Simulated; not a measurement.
**SnClF: moving Sn off its site**

SnClF, P4/nmm, a = 3.971 Å, c = 7.242 Å. The structure is a Materials Project entry; whether it is the stable form wasn't checked. The program: PBEsol, PAW, 420 eV, Γ-centred 8×8×4 mesh on 6 atoms, Gaussian smearing 0.05 eV; no spin polarisation.

```yaml
crystal:
  lattice:
    - [3.97126, 0.00000, 0.00000]
    - [0.00000, 3.97126, 0.00000]
    - [0.00000, 0.00000, 7.24200]
  atoms:
    - { symbol: Sn, position: [0.00000, 0.50000, 0.79594] }
    - { symbol: Sn, position: [0.50000, 0.00000, 0.20406] }
    - { symbol: Cl, position: [0.50000, 0.00000, 0.65124] }
    - { symbol: Cl, position: [0.00000, 0.50000, 0.34876] }
    - { symbol: F, position: [0.50000, 0.50000, 0.00000] }
    - { symbol: F, position: [0.00000, 0.00000, 0.00000] }
```

Atom 1 (Sn) moves by x along the unit vector (-0.802, 0.000, 0.597), with its periodic images; all else is held. y is the free energy of the cell over the start, F the force along the path summed over the moved atoms.

| x (Å) | y (meV) | F (eV/Å) |
| --- | --- | --- |
| -0.300 | ? | ? |
| -0.180 | 27.1 | 0.30 |
| -0.060 | 3.0 | 0.10 |
| 0.000 | 0.0 | 0.00 |
| 0.120 | 14.7 | -0.26 |
| 0.240 | 69.5 | -0.69 |
| 0.300 | 120.5 | -1.03 |

Question: Fit y = c2 x² + c3 x³ + c4 x⁴ to the energies of the other rows, give the force constant, and predict energy and force of the missing row.

Answer: Least squares on the rows shown. y = 880.7 x² + 725.2 x³ + 2669 x⁴. The force constant is 2 c2 = 1.76 eV/Å² (for all images moving together, not for a lone atom). The force −dy/dx at the missing row is 0.62 eV/Å (computed 0.56). At x = -0.300 the fit asked for gives 81.3 meV. The run gave 77.9 meV, so the fit is 3.4 meV too high, 2.8 % of the span of the series, against an rms of 0.1 meV on the fitted rows. The row lies outside the fitted range. With a term in x⁵ added, a fit to the same known rows predicts 74.3 meV, which misses by about as much or more on the other side: the known rows don't fix the higher terms.

Cost: 7 runs of about 5.6 core-minutes in all, on Intel Xeon Processor @ 2.50GHz (Skylake/Cascade Lake) (shared hosts).